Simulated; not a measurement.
# HfH2: straining the crystal, biaxial strain in the a-b plane

The task here is to estimate one member of a computed series from the others.

Computed with an electronic-structure code (DFT PBE, scalar-relativistic, plane waves, PAW, unless a step's input says otherwise).

### The structure to begin with

It takes space group I4/mmm (No. 139, tetragonal). Conventional cell: a = 3.491 Å, b = 3.491 Å, c = 4.308 Å, α = 90.00°, β = 90.00°, γ = 90.00°. Around Hf (site symmetry 4/mmm) lie 8 H at 2.05 Å. Around H (site symmetry -4m2) lie 4 Hf at 2.05 Å.

As a file:

```cif
data_structure
_symmetry_space_group_name_H-M 'P 1'
_symmetry_Int_Tables_number 1
_cell_length_a 3.4912
_cell_length_b 3.4912
_cell_length_c 4.3084
_cell_angle_alpha 90.000
_cell_angle_beta 90.000
_cell_angle_gamma 90.000
_cell_volume 52.51
loop_
_atom_site_label
_atom_site_type_symbol
_atom_site_fract_x
_atom_site_fract_y
_atom_site_fract_z
_atom_site_occupancy
Hf1 Hf 0.00000 0.00000 0.00000 1
Hf2 Hf 0.50000 0.50000 0.50000 1
H1 H 0.00000 0.50000 0.25000 1
H2 H 0.50000 0.00000 0.25000 1
H3 H 0.50000 0.00000 0.75000 1
H4 H 0.00000 0.50000 0.75000 1
```

The unstrained cell was computed beforehand with the same settings: E(σ→0) = -31509.0516 eV for 6 atoms, gap none (metal).

Set-up of the first run:

Contents of input.yaml:

```yaml
crystal:
  lattice:
    - [3.4562996424, 0.0, 0.0]
    - [0.0, 3.4562996424, 0.0]
    - [0.0, 0.0, 4.3342852519]
  atoms:
    - { symbol: Hf, position: [0.0, 0.0, 0.0] }
    - { symbol: Hf, position: [0.5, 0.5, 0.5] }
    - { symbol: H, position: [0.0, 0.5, 0.25] }
    - { symbol: H, position: [0.5, 0.0, 0.25] }
    - { symbol: H, position: [0.5, 0.0, 0.75] }
    - { symbol: H, position: [0.0, 0.5, 0.75] }
basis:
  ecutwfc: 420
kpoints:
  mp_grid: { grid: [10, 10, 8] }
hamiltonian:
  xc: pbe
scf:
  occupations: { method: gaussian, width: 0.1 }
output:
  forces: true
  stress: true
  eigenvalues: true
relax:
  adjacent_minimum: "off"
  f_tol: 0.008
  max_steps: 40
  cell: { stress_tol: 0.05, fix: [a, b, gamma] }
```

Steps of the session up to this table: Strain -1.0 %; The cell strained by +1.0 %; Strain -2.0 %; Strain +2.0 %; Strain -3.0 %; At +3.0 %.

One table of the session follows, with a row left open; its other results are not shown here.

Lengths are those of the vectors of the cell that was run; stresses in GPa:

```
strain (%)  ΔE (meV/atom)  a (Å)  b (Å)  c (Å)
      -3.0            8.7  3.386  3.386  4.530
      -2.0            4.9  3.421  3.421  4.441
      -1.0              ?      ?      ?      ?
      +0.0            0.0  3.491  3.491  4.308
      +1.0            0.7  3.526  3.526  4.250
      +2.0            3.7  3.561  3.561  4.201
      +3.0            9.1  3.596  3.596  4.157
```

**Question.** Estimate the row for strain (%) = -1.0.

Worked estimate for «ΔE (meV/atom)». A straight line through the neighbours (-2.0, 4.9) and (0.0, 0.0) gives 4.9 + (0.0 − 4.9) × (-1.0 + 2.0) / (0.0 + 2.0) = 2.5; a parabola fitted to 4 rows on both sides gives 1.7.

The run gave: ΔE (meV/atom): 1.8; a (Å): 3.456; b (Å): 3.456; c (Å): 4.356. In «ΔE (meV/atom)» the line misses by +0.7 and the parabola by -0.1.

ΔE is over the unstrained cell. Stress in GPa, positive in compression, on the Cartesian axes of the input. 

Wall time of the runs: PBE single point (6 atoms), 9.5 s; PBE cell relaxation (7 runs, 3 to 6 atoms), 45 to 78 s each. They ran on one thread of Arm Neoverse V1 (where recorded). Each time covers all that its run computed. Some hosts were shared, and the program was a development build.
